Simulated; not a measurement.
**CH₄N₂O: a ladder of functionals and wavefunction methods**

Aim: compute CH₄N₂O with functionals from several rungs and with coupled cluster. The yardstick is the atomisation energy at the CCSD(T) limit.

The runs use an electronic-structure code, Gaussian basis; functionals in def2-TZVPP, the program's frozen cores in correlated methods.

The runs, in order: LDA (SPW92), PBE-D4, revPBE-D4, BLYP-D4, r2SCAN-D4, B97M-V, PBE0-D4, B3LYP-D4, r2SCANh-D4, r2SCAN0-D4, HSE06-D4, BHLYP-D4, CAM-B3LYP-D4, LC-ωPBE, ωB97X-V, ωB97M-V, B2PLYP, PBE-QIDH; CCSD(T)/def2-SVP; CCSD(T)/def2-TZVPP; MP2/def2-QZVPP; extrapolation to the limit; RPA on PBE.

1 further run of the same task is left out (it didn't finish).

**1. Structure used throughout**

An earlier PBE0-D4 in a triple-zeta def2 set relaxation fixed the geometry.

SMILES `NC(N)=O`, 8 atoms, charge 0, spin multiplicity 1.

Atoms are counted from 1 here; the program's logs count them from 0.

Bond lengths: N1–C2 1.376 Å, N1–H5 1.006 Å, N1–H6 1.006 Å, C2–N3 1.376 Å, C2–O4 1.211 Å, N3–H7 1.006 Å, N3–H8 1.006 Å. Angles: C2–N1–H5 113.4°, C2–N1–H6 118.4°, H5–N1–H6 115.2°, N1–C2–N3 114.1°, N1–C2–O4 122.9°, N3–C2–O4 122.9°, C2–N3–H7 113.4°, C2–N3–H8 118.4°, H7–N3–H8 115.2°.

As a file:

```
N    -0.07933    1.14612   -0.24294
C    -0.23056   -0.21315   -0.39827
N     0.33716   -0.96057    0.60855
O    -0.81222   -0.70816   -1.33849
H    -0.65808    1.68609   -0.86381
H     0.00721    1.51370    0.68949
H     0.39808   -1.94120    0.39252
H     1.12983   -0.57994    1.09725
```

**2. LDA**

This LDA is Slater exchange with PW92 correlation.

in.yaml

```yaml
crystal:
  periodic: [false, false, false]
  atoms:
    - {symbol: N, position_ang: [-0.079329, 1.146118, -0.242937]}
    - {symbol: C, position_ang: [-0.230558, -0.213150, -0.398266]}
    - {symbol: N, position_ang: [0.337163, -0.960565, 0.608545]}
    - {symbol: O, position_ang: [-0.812219, -0.708162, -1.338490]}
    - {symbol: H, position_ang: [-0.658083, 1.686094, -0.863814]}
    - {symbol: H, position_ang: [0.007210, 1.513699, 0.689495]}
    - {symbol: H, position_ang: [0.398083, -1.941197, 0.392517]}
    - {symbol: H, position_ang: [1.129833, -0.579939, 1.097249]}
basis:
  gaussian: {orbitals: def2-TZVPP}
hamiltonian: {xc: lda}
output: {orbitals: {seedname: orbitals}}
```

On the command line:

```sh
$ dft run in.yaml --threads 2 --pin off --events-out ev --progress --plain --max-ram 4352MiB
```

Further steps of the session: PBE-D4 (GGA); revPBE-D4 (GGA); BLYP-D4 (GGA); r2SCAN-D4 (meta-GGA); B97M-V (meta-GGA); PBE0-D4 (hybrid); B3LYP-D4 (hybrid); r2SCANh-D4 (hybrid); r2SCAN0-D4 (hybrid); HSE06-D4 (hybrid); BHLYP-D4 (hybrid); CAM-B3LYP-D4 (range-separated); LC-ωPBE (range-separated); ωB97X-V (range-separated); ωB97M-V (range-separated); B2PLYP (double hybrid); PBE-QIDH (double hybrid); CCSD(T) in def2-SVP; CCSD(T) in def2-TZVPP; MP2 in def2-QZVPP; RPA on PBE orbitals.

**Question.** What will the summary of the whole plan be? Wanted: atomisation energy, CCSD(T)/CBS; farthest beyond LDA; mean size of error, GGA; mean size of error, meta-GGA; mean size of error, hybrid; mean size of error, range-separated; mean size of error, double hybrid; gap, smallest and largest; T1 diagnostic.

The runs gave:

| quantity | value |
| --- | --- |
| atomisation energy, CCSD(T)/CBS | 751.7 kcal/mol |
| functionals within 3.8 kcal/mol (0.5 %) | r2SCAN-D4, B97M-V, B2PLYP |
| farthest beyond LDA | PBE-D4 (+34.8 kcal/mol) |
| mean size of error, GGA | 20.1 kcal/mol |
| mean size of error, meta-GGA | 2.0 kcal/mol |
| mean size of error, hybrid | 13.0 kcal/mol |
| mean size of error, range-separated | 7.3 kcal/mol |
| mean size of error, double hybrid | 5.4 kcal/mol |
| gap, smallest and largest | 5.54 eV (BLYP-D4), 13.10 eV (LC-ωPBE) |
| T1 diagnostic | 0.0139 |
| triples share of the correlation energy | 4.0 % |

In words: The LDA atomisation energy is off by 142.4 kcal/mol (19 %): it overbinds. PBE-D4 is off by +34.8 kcal/mol. Double hybrids carry the basis error of their MP2 part in triple zeta, and no dispersion term here, so their miss is partly the set-up's. Taken by rung, meta-GGA functionals do best (2.0 kcal/mol on average) and GGA ones worst beyond LDA (20.1 kcal/mol). The reference freezes the cores and leaves out relativity and excitations past (T), so misses under about 3.8 kcal/mol can't be ranked. Hartree-Fock recovers 65 % of the binding; the rest is correlation. CCSD(T) in def2-SVP is off by -50.8 kcal/mol, worse than the median functional, from the basis alone. Orbital gaps span 5.5 to 13.1 eV; exact exchange widens them. Against the measured enthalpy of formation, CCSD(T)/CBS is off by +3.9 kcal/mol and PBE-D4 by -30.9 kcal/mol. Left out at every level are anharmonicity, which would lower the calculated values a little, and the spin-orbit lowering of the C, O atoms, which would raise them a little; core-valence correlation, missing in the reference, would lower it.

**Sources of the measured values.**

From CRC Handbook of Chemistry and Physics, for the gas of CH4N2O at 298.15 K: enthalpy of formation -245.8 kJ/mol.
